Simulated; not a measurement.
## ZrRe2 polymorphs, one row open

All numbers below come from DFT PBE, scalar-relativistic, plane waves, PAW. All cells share a 420 eV cutoff and Γ-centred k meshes spaced at most about 0.3 Å⁻¹ (about 0.25 or finer for metals, 2π included). No spin polarisation.

All energies are static (0 K, no zero-point motion). Rows are sorted by volume; energies count from the lowest form computed. Coordination counts all near atoms (those within 1.25 times the shortest distance at each site; a plus sign parts nearer from farther groups; a slash parts the counts of unlike sites). The table shows 6 of 8 forms computed.

```tsv
row	form	source	atoms	coordination	V (Å³/atom)	gap on mesh (eV)	ΔE (meV/atom)
1	MoSi2 (C11b) type, I4/mmm	invented	3	Zr 8+6, Re 8+5	17.0	0	292
2	P6_422	invented	9	Zr 10, Re 10+2	17.3	0	652
3	P6/mmm	invented	3	Zr 14, Re 3+8	17.5	0	612
4	hexagonal Laves (C14) type, P6_3/mmc	COD	12	Zr 16, Re 6+6	17.6	0	0
5	cubic Laves (C15) type, Fd-3m	invented	6	Zr 16, Re 6+6	17.6	0	36
6	Cu2Sb type, P4/nmm	invented	6	Zr 9+4, Re 4+5/4+8	19.3	0	?
```

The cell of row 6:

```xyz
6
Lattice="4.1999 0.0000 0.0000 0.0000 4.1999 0.0000 0.0000 0.0000 6.5680" Properties=species:S:1:pos:R:3 pbc="T T T"
Zr    0.0000    2.0999    4.2584
Zr    2.0999    0.0000    2.3096
Re    0.0000    0.0000    0.0000
Re    2.0999    2.0999    0.0000
Re    0.0000    2.0999    1.4116
Re    2.0999    0.0000    5.1563
```

Q: Estimate the missing energy, and say where the row ranks.

A: 0.49 eV/atom, which puts it above row 1 and below row 3. Counting all near atoms, row 6 has Zr 9+4, Re 4+5/4+8 and the lowest form (row 4) has Zr 16, Re 6+6.

The lowest form is a structure that the Crystallography Open Database (COD) lists.

These runs have no spin–orbit coupling, which can matter for Re. Cells relaxed within their symmetry can be saddle points. Some candidate types were left out of the draw beforehand, so a known form may be missing.
